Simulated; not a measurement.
# AgAu (R-3m): reference runs

Reference runs on AgAu: the cell as given and a disturbed copy.

Program: an electronic-structure code. These are calculated values, not measurements. Logs are shortened: lines on timing, memory, paths and dates and some standing lists are left out, and cuts for length are marked.

### 1 The crystal as given

It takes space group R-3m (No. 166, trigonal). Conventional cell: a = 2.915 Å, b = 2.915 Å, c = 14.192 Å, α = 90.00°, β = 90.00°, γ = 120.00°. Au (site symmetry -3m) is surrounded by 6 Ag at 2.90 Å and 6 Au at 2.92 Å. Around Ag (site symmetry -3m) lie 6 Au at 2.90 Å and 6 Ag at 2.92 Å.

The cell comes from a database or a generator and needn't be the stable form of this composition.

### 2 Single point, PBEsol

The input, input.yaml:

```yaml
crystal:
  lattice:
    - [1.4575878671, 0.8415387474, 4.7306410783]
    - [-1.4575878671, 0.8415387474, 4.7306410783]
    - [0.0, -1.6830774949, 4.7306410783]
  atoms:
    - { symbol: Au, position: [0.5, 0.5, 0.5] }
    - { symbol: Ag, position: [0.0, 0.0, 0.0] }
kpoints:
  mp_grid: { grid: [11, 11, 11] }
scf:
  occupations: { method: fermi_dirac, width: 0.05 }
hamiltonian:
  xc: pbesol
  pseudopotentials: { kind: all_electron, lapw: { basis_error: 0.001 } }
output:
  forces: true
  stress: true
  eigenvalues: true
  populations: true
```

Potentials or basis: all-electron LAPW, scalar-relativistic.

On the command line:

```sh
$ dft run input.yaml --threads 1 --pin off --max-ram 3072MiB --backend cpu --events-out ev --progress --plain --runs-dir out
```

What it wrote:

```text
Warning: RAYON_NUM_THREADS=1 ignored (pool sized by the plan → 1); use --threads N
Au: projections on atomic orbitals take those of the free atom 1s2 2s2 2p6 3s2 3p6 3d10 4s2 4p6 4d10 4f14 5s2 5p6 5d10 6s1, of charge +0.00 (hamiltonian.pseudopotentials.projection_atoms)
Ag: projections on atomic orbitals take those of the free atom 1s2 2s2 2p6 3s2 3p6 3d10 4s2 4p6 4d10 5s1, of charge +0.00 (hamiltonian.pseudopotentials.projection_atoms)
LAPW: plane waves up to 7.970 Å⁻¹, error target 1.0e-3 eV per atom; small_component_spin mean_spin; Ag in spheres of 1.445 Å, 19 of its electrons in bands, Dirac shells []; Au in spheres of 1.458 Å, 43 of its electrons in bands, Dirac shells [] (how accurate: hamiltonian.pseudopotentials.lapw.basis_error, Limitations)
Engine: dft, x86_64-unknown-linux-gnu
Pseudopotentials: kind: all_electron
Pseudopotential: Au, LAPW, valence charge 43, lapw/all_electron/scalar/gaussian/Au, Koelling and Harmon's equation, gaussian nucleus
Pseudopotential: Ag, LAPW, valence charge 19, lapw/all_electron/scalar/gaussian/Ag, Koelling and Harmon's equation, gaussian nucleus
Functional definition: PBEsol
  exchange = pbesol_x
  correlation = pbesol_c
Crystal: 2 atoms, lattice volume = 34.816 Å³
Basis set: ecut = 242.0113371852852 eV, 325 PW (Γ), FFT grids on a1−a3, a2−a3, a3, exchange–correlation at level 2
Bands: 38, of which v1, the nominal top of the filled ones, is band 31 counted from 1 (30 counted from 0)
Symmetry: 12 space group operations
Space group: R-3m (ITA 166), of the structure as read, at distance tolerance 3.3e-5 Å
k-points: 146 of 1331
Non-local potential: Au, projectors of the file, none
Non-local potential: Ag, projectors of the file, none
Initial density: superposition of atomic densities (chi_scale 0.1, normalization cell, long waves kept (reshape's long-wave potential 0.02 eV rms))
Initial wavefunctions: plane waves of lowest kinetic energy (no species holds an atomic orbital)
Functional: x = pbesol(κ = 0.804, μ = 0.12345679012345678), c = pbesol(β = 0.046)
iter 1 solved again at ethr=1.97e-4 eV; its pass at ethr=1.00e-1 eV (dr2=1.22e-1 eV) is discarded
SCF iter   1: F=—  HF=-661671.366865 eV  |F-HF|=—  |Δ(HF+E_count)|=         —  Δρ=2.32e-2  dr2=1.23e-1  ethr=1.97e-4  ⟨swp⟩=3.0  Hψ=36130  notcnv=0
preconditioner: auto → LDOS  [metal: Δε(μ)=0.006 eV  Ē_g=13.497 eV  σ=0.050 eV  W_gap=0.03  n_scr=16 (ndim 8)  ℏωp=29.5 eV  f_vac=0.012  D(μ)=0.53/eV (n_scr^D=2)  β→1.0]
SCF iter   2: F=—  HF=-661671.870914 eV  |F-HF|=—  |Δ(HF+E_count)|=   5.04e-1  Δρ=8.95e-3  dr2=1.52e-2  ethr=1.97e-4  ⟨swp⟩=3.0  Hψ=18739  notcnv=0
preconditioner: auto → Kerker (q_TF=auto, 3.004 Å⁻¹)  [metal: Δε(μ)=0.074 eV  Ē_g=14.723 eV  σ=0.050 eV  W_gap=0.35  n_scr=16 (ndim 8)  ℏωp=29.5 eV  f_vac=0.001  D(μ)=0.28/eV (n_scr^D=0)  β→0.5]
SCF iter   3: F=—  HF=-661670.803282 eV  |F-HF|=—  |Δ(HF+E_count)|=    1.07e0  Δρ=3.47e-3  dr2=3.04e-3  ethr=2.45e-5  ⟨swp⟩=3.0  Hψ=18580  notcnv=0
SCF iter   4: F=—  HF=-661670.772873 eV  |F-HF|=—  |Δ(HF+E_count)|=   3.04e-2  Δρ=3.68e-3  dr2=4.60e-3  ethr=4.91e-6  ⟨swp⟩=3.0  Hψ=16651  notcnv=0
SCF iter   5: F=—  HF=-661670.772107 eV  |F-HF|=—  |Δ(HF+E_count)|=   7.66e-4  Δρ=2.04e-3  dr2=1.52e-3  ethr=4.91e-6  ⟨swp⟩=2.0  Hψ=15907  notcnv=0
SCF iter   6: F=—  HF=-661670.772293 eV  |F-HF|=—  |Δ(HF+E_count)|=   1.86e-4  Δρ=9.73e-4  dr2=4.27e-4  ethr=2.45e-6  ⟨swp⟩=2.0  Hψ=15599  notcnv=0
iter 7 solved again at ethr=3.49e-8 eV; its pass at ethr=6.88e-7 eV (dr2=2.16e-5 eV) is discarded
SCF iter   7: F=—  HF=-661670.772351 eV  |F-HF|=—  |Δ(HF+E_count)|=   5.81e-5  Δρ=2.55e-4  dr2=2.16e-5  ethr=3.49e-8  ⟨swp⟩=2.0  Hψ=27225  notcnv=0
SCF iter   8: F=—  HF=-661670.772351 eV  |F-HF|=—  |Δ(HF+E_count)|=   4.68e-7  Δρ=7.44e-5  dr2=1.43e-6  ethr=3.48e-8  ⟨swp⟩=2.0  Hψ=15949  notcnv=0
SCF iter   9: F=—  HF=-661670.772351 eV  |F-HF|=—  |Δ(HF+E_count)|=   3.71e-8  Δρ=1.65e-5  dr2=1.63e-7  ethr=2.30e-9  ⟨swp⟩=2.0  Hψ=15949  notcnv=0
SCF iter  10: F=-661670.772351 eV  HF=-661670.772351 eV  |F-HF|=7.42e-8  |Δ(HF+E_count)|=   1.09e-8  Δρ=6.66e-6  dr2=5.09e-8  ethr=2.64e-10  ⟨swp⟩=2.0  Hψ=15949  notcnv=0
SCF 1 converged in 10 iterations: F = -661670.772351 eV  dr2 = 5.09e-8
SCF converged after 10 iterations
Free energy (F): -661670.772351 eV
Harris-Foulkes:  -661670.772351 eV  (|F-HF|=7.42e-8)
Internal energy: -661670.769427 eV  (E = F + TS)
E sigma→0 (E₀):  -661670.770889 eV
Entropy (-TS):   -0.002924 eV (-1.462 meV/atom)
Fermi energy:    21.253022 eV
--- Per-component energies (eV) ---
  E_band       = -4167.315910
  E_kinetic    = 740463.312727
  E_xc         = -13768.279989
  E_electrostatic = -1388365.802166  (all electrons and nuclei)
  E_smearing   = -0.002924  (= −TS)
  E_closure    = 0.000000  (closes the sum)
  E_atoms      = -661663.464635  (free atoms, spherical and without spin; not in F)
  Σ components = -661670.772351   (vs F -661670.772351, Δ=0.00e0)
  Basis errors (estimates in eV, not in F): energy 1.9e-4 per atom: plane waves 1.7e-4 (1.2e-4 summed), levels above the bands 1.2e-137, relativity 1.1e-8, radial functions 2.3e-5, core shells 4.8e-7; eigenvalues (radial functions only) 3.5e-6; not estimated: angular momenta, meshes, grids; target (lapw.basis_error) 1.0e-3; muffin-tin radii Ag 1.445 Å, Au 1.458 Å
--- Forces (eV/Å), atoms counted from 1 ---
  atom   1  Au     0.00000000     0.00000000    -0.00000000
  atom   2  Ag    -0.00000000     0.00000000     0.00000000
  max |Σ_I F_I| component: 1.14e-30 eV/Å
--- Stress (GPa, compression-positive) ---
       -5.440227      -0.000000       0.000000
       -0.000000      -5.440227      -0.000000
        0.000000      -0.000000      -3.385972
  P = ⅓ Tr σ = -4.7555 GPa (-47.555 kbar)
--- Band table (eV; the first three rows and the last of 146) ---
  k-point 0: bands = ["-301.3157", "-301.3000", "-301.3000", "-301.2868", "-301.2868", "-84.2057", "-70.5627", "-57.2755", "-57.2676", "-57.2676", "-57.2535", "-57.2535", "-57.2497", "-57.2492", "-35.6116", "-35.5174", "-35.5174", "-34.0451", "-34.0164", "-34.0164", "12.3599", "14.6568", "16.5041", "16.5041", "16.6136", "16.6136", "16.6248", "17.7971", "17.7971", "18.8881", "18.8881", "20.5856", "24.5703", "35.5266", "36.3776", "38.3311", "38.3311", "39.9407"]
  k-point 1: bands = ["-301.3157", "-301.3000", "-301.3000", "-301.2868", "-301.2868", "-84.2052", "-70.5619", "-57.2755", "-57.2677", "-57.2676", "-57.2535", "-57.2535", "-57.2498", "-57.2492", "-35.6099", "-35.5293", "-35.5204", "-34.0445", "-34.0255", "-34.0187", "12.6107", "14.8237", "16.4227", "16.5102", "16.6054", "16.7045", "16.7232", "17.6981", "17.8385", "18.2653", "18.8308", "21.3944", "24.6656", "35.4872", "36.4856", "37.1093", "37.9295", "38.6781"]
  k-point 2: bands = ["-301.3157", "-301.3000", "-301.3000", "-301.2868", "-301.2868", "-84.2037", "-70.5597", "-57.2755", "-57.2677", "-57.2677", "-57.2535", "-57.2534", "-57.2500", "-57.2491", "-35.6052", "-35.5610", "-35.5285", "-34.0497", "-34.0428", "-34.0249", "13.3152", "15.2452", "16.2276", "16.2689", "16.8442", "16.8982", "17.0250", "17.3468", "17.5957", "18.0080", "18.6777", "22.6180", "25.1631", "33.1842", "35.9525", "36.9542", "36.9693", "37.2928"]
  k-point 145: bands = ["-301.3157", "-301.3000", "-301.3000", "-301.2868", "-301.2868", "-84.2052", "-70.5619", "-57.2755", "-57.2677", "-57.2676", "-57.2535", "-57.2535", "-57.2498", "-57.2492", "-35.6056", "-35.5293", "-35.5203", "-34.0495", "-34.0255", "-34.0189", "13.6632", "15.0132", "16.2990", "16.4240", "16.7714", "16.8099", "16.9558", "17.1144", "17.5465", "17.7629", "18.3645", "18.6177", "32.0685", "32.8390", "36.1421", "37.0984", "38.2837", "38.9707"]
--- Löwdin populations: 2 sites ---
  site symbol       q [e]
     0     Au     78.8919
     1     Ag     46.8307
  spilling = 0.002201 (of n_electrons = 126.000000)
```

It took 53 s on 1 thread of Intel Xeon Platinum 8488C (Sapphire Rapids), shared host; peak memory 0.72 GiB.

What came out:

```yaml
Free_energy: -661670.7724 eV
Pressure: -4.8 GPa
Band_gap_on_the_k_mesh: none (metal or under the smearing width)
```

Stress tensor (GPa, compression positive):
```
-5.44  0.00  0.00
 0.00 -5.44  0.00
 0.00  0.00 -3.39
```

The run has no spin-orbit coupling, so splittings on Au are missing.

### 3 Single point, PBEsol (atoms moved at random, drawn with an rms of 0.05 Å)

input.yaml, as its differences from that of step 2:

```diff
@@ -6,4 +6,4 @@
   atoms:
-    - { symbol: Au, position: [0.5, 0.5, 0.5] }
-    - { symbol: Ag, position: [0.0, 0.0, 0.0] }
+    - { symbol: Au, position: [0.491941, 0.494002, 0.519342] }
+    - { symbol: Ag, position: [0.000898, -0.005814, 0.002426] }
 kpoints:
```

Potentials or basis: all-electron LAPW, scalar-relativistic.

On the command line:

```sh
$ dft run input.yaml --threads 1 --pin off --max-ram 3072MiB --backend cpu --events-out ev --progress --plain --runs-dir out
```

Wall time 5.2 min (1 thread of Intel Xeon Platinum 8488C (Sapphire Rapids), shared host); peak memory 1.9 GiB.

Results (log left out):

```
Free energy            : -661670.7674 eV
Pressure               : -4.6 GPa
Largest force          : 0.228 eV/Å
Band gap on the k mesh : none (metal or under the smearing width)
```

Forces on the atoms (eV/Å):
```
Au   0.014  0.040 -0.224
Ag  -0.014 -0.040  0.224
```

Stress tensor (GPa, compression positive):
```
-5.32  0.01 -0.04
 0.01 -5.41 -0.05
-0.04 -0.05 -3.18
```

Levels at points of the mesh, in eV from the Fermi level:
```
           k point  band 27  band 28  band 29  band 30  band 31  band 32  band 33  band 34  band 35  band 36
(0.00, 0.00, 0.00)    -4.63    -3.46    -3.45    -2.37    -2.36    -0.67     3.31    14.27    15.13    17.08
```
